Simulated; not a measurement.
## AlTeCl₇: do the settings matter for the field gradients?

Cell: a COD entry.

Space group P2_1/c (No. 14); a = 6.6000, b = 12.6750, c = 13.5780 Å, β = 105.72°.

| site | Wyckoff | site symmetry | x | y | z |
| --- | --- | --- | --- | --- | --- |
| Al | 4e | 1 | 0.6238 | 0.4587 | 0.2198 |
| Te | 4e | 1 | 0.0842 | 0.2504 | 0.1071 |
| Cl9 | 4e | 1 | 0.3826 | 0.1271 | 0.2891 |
| Cl13 | 4e | 1 | 0.9434 | 0.4113 | 0.2380 |
| Cl17 | 4e | 1 | 0.2047 | 0.1328 | 0.0097 |
| Cl21 | 4e | 1 | 0.5153 | 0.4045 | 0.3415 |
| Cl25 | 4e | 1 | 0.8859 | 0.3420 | 0.9710 |
| Cl29 | 4e | 1 | 0.8140 | 0.1472 | 0.1260 |
| Cl33 | 4e | 1 | 0.4294 | 0.3967 | 0.0787 |

One atom of each set is listed.

Reference run. Level of theory: DFT, PBE, plane waves and PAW, scalar-relativistic, 420 eV cutoff, Γ-centred 5×3×3 k-points, Fermi–Dirac smearing 0.02 eV.

(1) The input is changed as follows: `kpoints.mp_grid.grid`: [5, 3, 3] → [1, 1, 1]; `scf.max_iter`: not typed → 75. What happens to V_zz (10²¹ V/m²) and η?

Answers

(1) 

| site | V_zz reference | η reference | V_zz changed | η changed |
| --- | --- | --- | --- | --- |
| Al | -1.13 | 0.21 | -1.34 | 0.46 |
| Te | -30.8 | 0.02 | -30.6 | 0.04 |
| Cl9 | 11.27 | 0.56 | 11.23 | 0.59 |
| Cl13 | 11.98 | 0.51 | 11.55 | 0.49 |
| Cl17 | 28.2 | 0.04 | 28.6 | 0.06 |
| Cl21 | 12.06 | 0.05 | 12.36 | 0.11 |
| Cl25 | 29.1 | 0.02 | 29.1 | 0.02 |
| Cl29 | 28.1 | 0.03 | 27.7 | 0.01 |
| Cl33 | 11.02 | 0.57 | 11.15 | 0.55 |

The largest change of V_zz is on Cl13, from 11.98 to 11.55. The whole tensor moves most on Te, by 1.41 along its most changed direction. In per cent, |V_zz| changes by +18 on Al, -1 on Te, -4 to +2 on Cl (all sites that start above 0.5). Where |V_zz| stays above 0.1, η moves most on Al, from 0.21 to 0.46. SCF iterations: 7 and 7. The changed input holds the Γ point alone as its k-mesh, so its numbers aren't properties of the crystal.

On the reference run: The largest force is 1.4 eV/Å, so the atoms aren't at the calculated equilibrium and relaxing them would move these values. Without spin–orbit coupling the gradients at and beside Te can be off by some per cent, at some sites by more.

Time and hardware: of two timed runs behind this (inputs of 36 atoms), the shorter needed 7.6 s of wall time and the longer 1.9 min, on 4 threads of Arm Neoverse V1. Launch command: `dft run input.yaml --threads 4 --pin off --max-ram 8192MiB --backend cpu --events-out ev --progress --plain --runs-dir out`. The hosts were shared, so the times are rough. The program was a development build.
